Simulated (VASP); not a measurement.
# Cr (P6_3/mmc) in VASP: a series of runs

Runs on Cr. Level: PBEsol. Tasks: single point.

Program: VASP 6.6.1. These are calculated values, not measurements. Logs are shortened: lines on timing, memory, paths and dates and some standing lists are left out, and cuts for length are marked.

## Step 1: The structure

Symmetry: P6_3/mmc, No. 194, hexagonal system. The conventional cell has a = 2.714 Å, b = 2.714 Å, c = 4.410 Å, α = 90.00°, β = 90.00°, γ = 120.00°. Around Cr (site symmetry -6m2) lie 12 Cr at 2.71 Å.

This isn't the form of Cr at room conditions, which is bcc.

## Step 2: Single point, PBEsol, collinear spin, ferromagnetic start

The input, INCAR:

```
SYSTEM = Cr
ADDGRID = .FALSE.
ALGO = Normal
EDIFF = 0.001
ENCUT = 400
GGA = PS
ISIF = 2
ISMEAR = 1
ISPIN = 2
LASPH = .TRUE.
LCHARG = .FALSE.
LMAXMIX = 4
LORBIT = 11
LREAL = .FALSE.
LWAVE = .FALSE.
MAGMOM = 3 3
NELM = 100
PREC = Accurate
SIGMA = 0.1
```

The input, KPOINTS:

```
k-points
0
G
  15 15 8
  0 0 0
```

The input, POSCAR:

```
Cr
1.0
    2.7140000000      0.0000000000      0.0000000000
   -1.3570000000      2.3503929459      0.0000000000
    0.0000000000      0.0000000000      4.4100000000
Cr
2
Direct
    0.6666666667      0.3333333333      0.7500000000
    0.3333333333      0.6666666667      0.2500000000
```

Potentials or basis: VASP PAW PBE potentials, release 64 (Cr_pv).

Launch:

```bash
$ cat potpaw_PBE.64/Cr_pv/POTCAR > POTCAR
$ mpirun -np 1 vasp_std > vasp.out
```

OUTCAR:

```text
SYSTEM = Cr
   EDIFF = 0.001
   ENCUT = 400
   GGA = PS
   ISIF = 2
   ISMEAR = 1
   ISPIN = 2
   LASPH = .TRUE.
   LORBIT = 11
   LREAL = .FALSE.
   NELM = 100
   PREC = Accurate

 Found    135 irreducible k-points:

 Following reciprocal coordinates:
            Coordinates               Weight
  0.000000  0.000000  0.000000      1.000000
  0.066667 -0.000000  0.000000      6.000000
  0.133333  0.000000  0.000000      6.000000
  0.200000 -0.000000  0.000000      6.000000
  0.266667  0.000000  0.000000      6.000000
  0.333333  0.000000  0.000000      6.000000
   k-points           NKPTS =    135   k-points in BZ     NKDIM =    135   number of bands    NBANDS=     19
   number of dos      NEDOS =    301   number of ions     NIONS =      2
   total plane-waves  NPLWV =   9720
   dimension x,y,z NGX =    18 NGY =   18 NGZ =   30
   dimension x,y,z NGXF=    36 NGYF=   36 NGZF=   60
   ions per type =               2
   NGX,Y,Z   is equivalent  to a cutoff of  11.03, 11.03, 11.31 a.u.
   NGXF,Y,Z  is equivalent  to a cutoff of  22.05, 22.05, 22.62 a.u.
 SYSTEM =  Cr
   PREC   = accura    normal or accurate (medium, high low for compatibility)
   ISTART =      0    job   : 0-new  1-cont  2-samecut
   ICHARG =      2    charge: 1-file 2-atom 10-const
   ISPIN  =      2    spin polarized calculation?
   LNONCOLLINEAR =      F non collinear calculations
   LSORBIT =      F    spin-orbit coupling
   LASPH  =      T    aspherical Exc in radial PAW
   ENCUT  =  400.0 eV  29.40 Ry    5.42 a.u.   4.43  4.43  7.19*2*pi/ulx,y,z
   NELM   =    100;   NELMIN=  2; NELMDL= -5     # of ELM steps
   EDIFF  = 0.1E-02   stopping-criterion for ELM
   LREAL  =      F    real-space projection
   EDIFFG = 0.1E-01   stopping-criterion for IOM
   NSW    =      0    number of steps for IOM
   IBRION =     -1    ionic relax: 0-MD 1-quasi-New 2-CG
   NFREE  =      0    steps in history (QN), initial steepest desc. (CG)
   ISIF   =      2    stress and relaxation
   ISYM   =      2    0-nonsym 1-usesym 2-fastsym
   POTIM  = 0.5000    time-step for ionic-motion
   TEBEG  =    0.0;   TEEND  =   0.0 temperature during run
   PSTRESS=    0.0 pullay stress
   NELECT =      24.0000    total number of electrons
   NUPDOWN=      -1.0000    fix difference up-down
   EMIN   =  10.00;   EMAX   =-10.00  energy-range for DOS
   EFERMI =   0.00;   METHOD = LEGACY
   ISMEAR =     1;   SIGMA  =   0.10  broadening in eV -4-tet -1-fermi 0-gaus
   EFERMI_NEDOS =   21; number of points for ismear=-14 and -15
   IALGO  =     38    algorithm
   IMIX   =      4    mixing-type and parameters
     AMIX     =   0.40;   BMIX     =  1.00
     AMIX_MAG =   1.60;   BMIX_MAG =  1.00
  volume/ion in A,a.u.               =      14.07        94.92
  Fermi-wavevector in a.u.,A,eV,Ry     =   1.552681  2.934142 32.801180  2.410819
  Thomas-Fermi vector in A             =   2.657021
   LORBIT       =     11    0 simple, 1 ext, 2 COOP (PROOUT), +10 PAW based schemes
   GGA     = PS    functional components
   LHFCALC =     F    Hartree Fock is set to
   AEXX    =    0.0000 exact exchange contribution
   IVDW    =     0    specifies the selected vdW correction
   LEPSILON=     F    determine dielectric tensor
   LRPA    =     F    only Hartree local field effects (RPA)
 spin polarized calculation
 Methfessel and Paxton  Order N= 1 SIGMA  =   0.10
  energy-cutoff  :      400.00
  volume of cell :       28.13
 maximum number of plane-waves:       537
 NGX is ok and might be reduce to    18
   NGX =  9   NGY =  9   NGZ = 15

 number of electron      24.0000004 magnetization       1.8798908

 Free energy of the ion-electron system (eV)
  ---------------------------------------------------
  ext. energy  EPLUGINS =         0.00000000
  ---------------------------------------------------
  free energy    TOTEN  =       -18.90021158 eV

  energy without entropy =      -18.90039810  energy(sigma->0) =      -18.90027375

 E-fermi :   8.1422     XC(G=0): -12.6933

 val. band max:        8.1418861132   @ k =   0.0000   0.0000   0.2500
 cond. band min:       8.1425860051   @ k =   0.3333   0.2000   0.0000
 fundamental gap:      0.0006998919
 Fermi energy:         8.1422402120

 spin component 1

 k-point     1 :       0.0000    0.0000    0.0000
  band No.  band energies     occupation
      1     -35.1874      1.00000
      2     -34.8464      1.00000
      3     -34.8464      1.00000
      4     -34.7793      1.00000
      5     -34.7793      1.00000
      6     -34.6975      1.00000
[... 11 lines left out ...]
     18       9.5050     -0.00000
     19      14.9366      0.00000
[... 89 lines left out ...]
 k-point     6 :       0.3333    0.0000    0.0000
  band No.  band energies     occupation
      1     -35.1195      1.00000
      2     -35.0485      1.00000
      3     -35.0439      1.00000
      4     -34.9274      1.00000
      5     -34.8256      1.00000
      6     -34.7644      1.00000
[... 11 lines left out ...]
     18      14.9186      0.00000
     19      15.1932      0.00000

 [... further k-points ...]

 spin component 2

 k-point     1 :       0.0000    0.0000    0.0000
  band No.  band energies     occupation
      1     -34.3851      1.00000
      2     -33.9508      1.00000
      3     -33.9508      1.00000
      4     -33.8842      1.00000
      5     -33.8824      1.00000
      6     -33.8824      1.00000
[... 11 lines left out ...]
     18      10.3870      0.00000
     19      15.9611      0.00000
[... 89 lines left out ...]
 k-point     6 :       0.3333    0.0000    0.0000
  band No.  band energies     occupation
      1     -34.2381      1.00000
      2     -34.2310      1.00000
      3     -34.1581      1.00000
      4     -34.0337      1.00000
      5     -33.9525      1.00000
      6     -33.9296      1.00000
[... 11 lines left out ...]
     18      15.4857      0.00000
     19      15.9188      0.00000

 [... further k-points ...]

------------------------ aborting loop because EDIFF is reached ----------------------------------------

  FORCE on cell =-STRESS in cart. coord.  units (eV):
  Direction    XX          YY          ZZ          XY          YZ          ZX
  --------------------------------------------------------------------------------------
  -------------------------------------------------------------------------------------
  Total       -6.2134296     -6.2134296     -5.4602239     -0.0000000     -0.0000000     -0.0000000
  in kB     -353.8775866   -353.8775866   -310.9797608     -0.0000000     -0.0000000     -0.0000000
  external PRESSURE =    -339.5783113 kB  Pullay stress =       0.0000000 kB

 VOLUME and BASIS-vectors are now :
 -----------------------------------------------------------------------------
  energy-cutoff  :      400.00
  volume of cell :       28.13
      direct lattice vectors                 reciprocal lattice vectors
     2.714000000  0.000000000  0.000000000     0.368459838  0.212730387  0.000000000
    -1.357000000  2.350392946  0.000000000     0.000000000  0.425460773  0.000000000
     0.000000000  0.000000000  4.410000000     0.000000000  0.000000000  0.226757370

 POSITION                                       TOTAL-FORCE (eV/Angst)
 -----------------------------------------------------------------------------------
      1.35700      0.78346      3.30750        -0.000000      0.000000      0.000000
     -0.00000      1.56693      1.10250         0.000000     -0.000000      0.000000
 -----------------------------------------------------------------------------------
    total drift:                               -0.000000      0.000000     -0.000000

  FREE ENERGIE OF THE ION-ELECTRON SYSTEM (eV)
  ---------------------------------------------------
  free  energy   TOTEN  =       -18.9002115779 eV

  energy  without entropy=      -18.9003981035  energy(sigma->0) =      -18.90027375

 total charge

# of ion       s       p       d       tot
------------------------------------------
    1        0.375   6.283   4.054  10.712
    2        0.375   6.283   4.054  10.712
--------------------------------------------------
tot          0.750  12.566   8.107  21.423

 magnetization (x)

# of ion       s       p       d       tot
------------------------------------------
    1        0.001   0.025   0.836   0.862
    2        0.001   0.025   0.836   0.862
--------------------------------------------------
tot          0.002   0.049   1.673   1.723
```

stdout:

```text
POSCAR found type information on POSCAR Cr
 POSCAR found :  1 types and       2 ions
 scaLAPACK will be used
 -----------------------------------------------------------------------------
|                                                                             |
|                                                                             |
|     You enforced a specific xc type in the INCAR file but a different       |
|     I HOPE YOU KNOW WHAT YOU ARE DOING!                                     |
|                                                                             |
 -----------------------------------------------------------------------------

 LDA part: xc-table for (Slater+PW92), standard interpolation
 POSCAR, INCAR and KPOINTS ok, starting setup
 FFT: planning ... GRIDC
 FFT: planning ... GRID_SOFT
 FFT: planning ... GRID
 WAVECAR not read
 entering main loop
```

Wall time 47 s (1 thread of Intel Xeon Platinum 8488C (Sapphire Rapids), shared host); peak memory 0.18 GiB.

The run converged, but some of its settings lie outside the range that counts as converged, so its numbers aren't taken as properties of the crystal.

What came out:

```yaml
Free_energy: -18.9002 eV
Pressure: -34.0 GPa
Band_gap_on_the_k_mesh: none (metal or under the smearing width)
Net_moment: 1.88 μB per cell
Site_moments: Cr +0.86 μB
Valence_electrons_inside_the_program's_atomic_spheres: Cr 10.71
```

Caveat: the pressure on the cell as given is tens of GPa; the PAW data sets were made with another functional, which shifts forces and pressure a little.

## Step 3: Single point, PBEsol, collinear spin, ferromagnetic start

Edit INCAR of step 2 so:

```diff
@@ -3,3 +3,3 @@
 ALGO = Normal
-EDIFF = 0.001
+EDIFF = 1E-4
 ENCUT = 400
```

KPOINTS is that of step 2.

POSCAR is that of step 2.

Potentials or basis: VASP PAW PBE potentials, release 64 (Cr_pv).

Launch:

```bash
$ cat potpaw_PBE.64/Cr_pv/POTCAR > POTCAR
$ mpirun -np 1 vasp_std > vasp.out
```

It took 49 s on 1 thread of Intel Xeon Platinum 8488C (Sapphire Rapids), shared host; peak memory 0.18 GiB.

These settings aren't checked as converged: the numbers below hold their error.

Results:

- Free energy: -18.9004 eV
- Pressure: -33.5 GPa
- Band gap on the k mesh: none (metal or under the smearing width)
- Net moment: 1.83 μB per cell
- Site moments: Cr +0.84 μB
- Valence electrons inside the program's atomic spheres: Cr 10.71

Caveat: the pressure on the cell as given is tens of GPa; the PAW data sets were made with another functional, which shifts forces and pressure a little.

## Step 4: Single point, PBEsol, collinear spin, ferromagnetic start

Edit INCAR of step 3 so:

```diff
@@ -3,3 +3,3 @@
 ALGO = Normal
-EDIFF = 1E-4
+EDIFF = 1E-5
 ENCUT = 400
```

KPOINTS is that of step 3.

POSCAR is that of step 3.

Potentials or basis: VASP PAW PBE potentials, release 64 (Cr_pv).

Launch:

```bash
$ cat potpaw_PBE.64/Cr_pv/POTCAR > POTCAR
$ mpirun -np 1 vasp_std > vasp.out
```

OUTCAR:

```text
SYSTEM = Cr
   EDIFF = 1E-5
   ENCUT = 400
   GGA = PS
   ISIF = 2
   ISMEAR = 1
   ISPIN = 2
   LASPH = .TRUE.
   LORBIT = 11
   LREAL = .FALSE.
   NELM = 100
   PREC = Accurate

 Found    135 irreducible k-points:

 Following reciprocal coordinates:
            Coordinates               Weight
  0.000000  0.000000  0.000000      1.000000
  0.066667 -0.000000  0.000000      6.000000
  0.133333  0.000000  0.000000      6.000000
  0.200000 -0.000000  0.000000      6.000000
  0.266667  0.000000  0.000000      6.000000
  0.333333  0.000000  0.000000      6.000000
   k-points           NKPTS =    135   k-points in BZ     NKDIM =    135   number of bands    NBANDS=     19
[... 357 lines left out ...]
 -----------------------------------------------------------------------------
  energy-cutoff  :      400.00
  volume of cell :       28.13
      direct lattice vectors                 reciprocal lattice vectors
     2.714000000  0.000000000  0.000000000     0.368459838  0.212730387  0.000000000
    -1.357000000  2.350392946  0.000000000     0.000000000  0.425460773  0.000000000
     0.000000000  0.000000000  4.410000000     0.000000000  0.000000000  0.226757370

 POSITION                                       TOTAL-FORCE (eV/Angst)
 -----------------------------------------------------------------------------------
      1.35700      0.78346      3.30750        -0.000000     -0.000000      0.000000
     -0.00000      1.56693      1.10250         0.000000      0.000000      0.000000
 -----------------------------------------------------------------------------------
    total drift:                               -0.000000      0.000000     -0.000000

  FREE ENERGIE OF THE ION-ELECTRON SYSTEM (eV)
  ---------------------------------------------------
  free  energy   TOTEN  =       -18.9003942204 eV

  energy  without entropy=      -18.9008759747  energy(sigma->0) =      -18.90055481

 total charge

# of ion       s       p       d       tot
------------------------------------------
    1        0.376   6.283   4.054  10.712
    2        0.376   6.283   4.054  10.712
--------------------------------------------------
tot          0.751  12.566   8.107  21.424

 magnetization (x)

# of ion       s       p       d       tot
------------------------------------------
    1        0.001   0.024   0.815   0.840
    2        0.001   0.024   0.815   0.840
--------------------------------------------------
tot          0.002   0.048   1.630   1.680
```

Wall time 52 s (1 thread of Intel Xeon Platinum 8488C (Sapphire Rapids), shared host); peak memory 0.18 GiB.

The run converged, but some of its settings lie outside the range that counts as converged, so its numbers aren't taken as properties of the crystal.

Results:

| Item | Value |
| --- | --- |
| Free energy | -18.9004 eV |
| Pressure | -33.0 GPa |
| Band gap on the k mesh | none (metal or under the smearing width) |
| Net moment | 1.82 μB per cell |
| Site moments | Cr +0.84 μB |
| Valence electrons inside the program's atomic spheres | Cr 10.71 |

Caveat: the pressure on the cell as given is tens of GPa; the PAW data sets were made with another functional, which shifts forces and pressure a little.
